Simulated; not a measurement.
A vibration from a frozen displacement in GaP

The calculation used DFT PBEsol, scalar-relativistic, plane waves, PAW. Settings: plane waves to 420 eV, k-mesh 12×12×4 (Γ-centred), Gaussian smearing 0.05 eV. No spin polarisation. Energies are free energies at this smearing, counted from the undisturbed cell; pressure is positive in compression.

Reference structure (as given, not relaxed at this level; it stands at -0.6 GPa; this wurtzite form isn't the usual structure):

```yaml
crystal:
  lattice:
    - [3.84172, 0.00000, 0.00000]
    - [-1.92086, 3.32703, 0.00000]
    - [0.00000, 0.00000, 6.33293]
  atoms:
    - { symbol: Ga, position: [0.66667, 0.33333, 0.50005] }
    - { symbol: Ga, position: [0.33333, 0.66667, 0.00005] }
    - { symbol: P, position: [0.66667, 0.33333, 0.87395] }
    - { symbol: P, position: [0.33333, 0.66667, 0.37395] }
```

Every P atom is moved by x along the Cartesian unit vector (0.707, 0.707, 0.000); the cell and all other atoms stay fixed. The cell's volume is 80.94 Å³; the moved atoms weigh 61.948 u together and the others 139.446 u. Some rows repeat others by symmetry and weren't run.

```csv
x (Å),ΔE (meV/cell),total force on the moved atoms along the move (eV/Å),pressure (GPa)
-0.5000,2634.91,11.2550,9.0984
-0.4375,1986.32,9.5276,6.6671
-0.3750,1440.88,7.9482,4.6391
-0.3125,990.43,6.4823,2.9817
-0.2500,628.85,5.1004,1.6666
-0.1875,351.63,3.7788,0.6696
-0.1250,155.64,2.4983,-0.0284
-0.0625,38.81,1.2431,-0.4415
0.0000,0.00,0.0000,-0.5782
0.0625,38.81,-1.2431,-0.4415
0.1250,155.64,-2.4983,-0.0284
0.1875,351.63,-3.7788,0.6696
0.2500,628.85,-5.1004,1.6666
0.3125,990.43,-6.4823,2.9817
0.3750,1440.88,-7.9482,4.6391
0.4375,1986.32,-9.5276,6.6671
0.5000,2634.91,-11.2550,9.0984
```

Question: What frequency belongs to this motion?

Answer: The force constant is k = −dF/dx = 19.889 eV/Å², from the parabola through x = -0.0625, 0 and 0.0625. In every cell the moved atoms swing against the rest, so the mass is μ = m₁m₂/(m₁ + m₂) = 42.893 u, and ν̃ = 521.5 cm⁻¹ × √(|k|/μ) = 355 cm⁻¹. To first order in x, and within 1 %, the force on every atom lies along the move and, within each of the two groups, in proportion to the atom's mass, so this is itself a mode at the zone centre of this cell, taken without macroscopic field (the transverse frequency in a polar insulator).

Question: How far does the harmonic law reach?

Answer: At x = -0.500 Å, kx²/2 = 2486.19 meV against the computed 2634.91 meV (+6.0 %): the well is still close to harmonic there.

Question: The pressure changes with x². What does that say about the frequency under compression?

Answer: With E = k(V)x²/2, k ∝ V^(−2γ) and x scaling with the cell as V^(1/3), P − P0 = −∂E/∂V = (2γ − 2/3) ΔE/V. At x = 0.1250 Å, V(P − P0) = 80.94 × 0.54982 / 160.2 eV = 277.78 meV and ΔE = 155.64 meV, so γ = 1/3 + V(P − P0)/(2ΔE) = 1.23. This is the Grüneisen parameter of the motion under uniform scaling of the cell: shrinking the cell evenly by 1 % in volume raises the frequency by about 1.23 %.

Cost: 9 runs of about 9.8 core-minutes in all, on Intel Xeon Processor @ 2.70GHz (shared hosts).